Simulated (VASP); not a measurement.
Crystal: SiO2 (Quartz).

```
Si O
1.0
     4.92707    0.00000    0.00000
    -2.46353    4.26697    0.00000
     0.00000    0.00000    5.43624
Si O
3 6
Direct
  0.53614 0.00000 0.33333
  0.00000 0.53614 0.66667
  0.46386 0.46386 0.00000
  0.13369 0.41103 0.88860
  0.58897 0.72266 0.22193
  0.27734 0.86631 0.55526
  0.41103 0.13369 0.11140
  0.72266 0.58897 0.77807
  0.86631 0.27734 0.44474
```

The cell isn't the ideal one: a relaxed cell with its volume scaled by 1.04.

```yaml
Program: VASP 6.6.1
Task: relaxation of shape and atoms at fixed volume
Functional: LDA
Potentials_or_basis: VASP PAW LDA potentials, release 64 (Si, O)
Cutoff: 600 eV
k_mesh: 6 × 6 × 5
Occupations: gaussian, width 0.03 eV
Spin: no spin polarisation
```

At the start: pressure -7.4 GPa; volume 12.70 Å³/atom.

Q: Where does the relaxation end?

A: Over 15 steps the energy falls by 9.6 meV/atom; space group P3_121 (No. 152, to 0.05 Å).

Step by step:
| step | energy change (eV) | largest force (eV/Å) | pressure (GPa) |
| --- | --- | --- | --- |
| 1 | 0.0000 | 0.4460 | -7.35 |
| 2 | -0.0441 | 0.2431 | -5.37 |
| 3 | -0.0618 | 0.1559 | -3.12 |
| 4 | -0.0715 | 0.1404 | -2.74 |
| 5 | -0.0808 | 0.2424 | -1.88 |
| 6 | -0.0837 | 0.0705 | -1.69 |
| 7 | -0.0837 | 0.0777 | -1.68 |
| 8 | -0.0843 | 0.0693 | -1.63 |
| 9 | -0.0856 | 0.0446 | -1.49 |
| 10 | -0.0863 | 0.0244 | -1.21 |
| 11 | -0.0864 | 0.0137 | -1.28 |
| 12 | -0.0864 | 0.0143 | -1.28 |
| 13 | -0.0864 | 0.0164 | -1.27 |
| 14 | -0.0864 | 0.0143 | -1.27 |
| 15 | -0.0865 | 0.0080 | -1.25 |

Final structure:
```
Si O
1.0
     4.93434    0.00000    0.00000
    -2.46717    4.27326    0.00000
     0.00000    0.00000    5.42023
Si O
3 6
Direct
  0.52954 0.00000 0.33333
  0.00000 0.52954 0.66667
  0.47046 0.47046 0.00000
  0.14787 0.41423 0.87980
  0.58577 0.73364 0.21313
  0.26636 0.85213 0.54646
  0.41423 0.14787 0.12020
  0.73364 0.58577 0.78687
  0.85213 0.26636 0.45354
```

The LDA relaxation behind this (9 atoms in its input) took 4.3 min (wall time) on 4 MPI ranks of AMD EPYC 7R13 (Zen 3). Launch command: `mpirun -np 4 vasp_std > vasp.out`. The host was shared with other jobs.
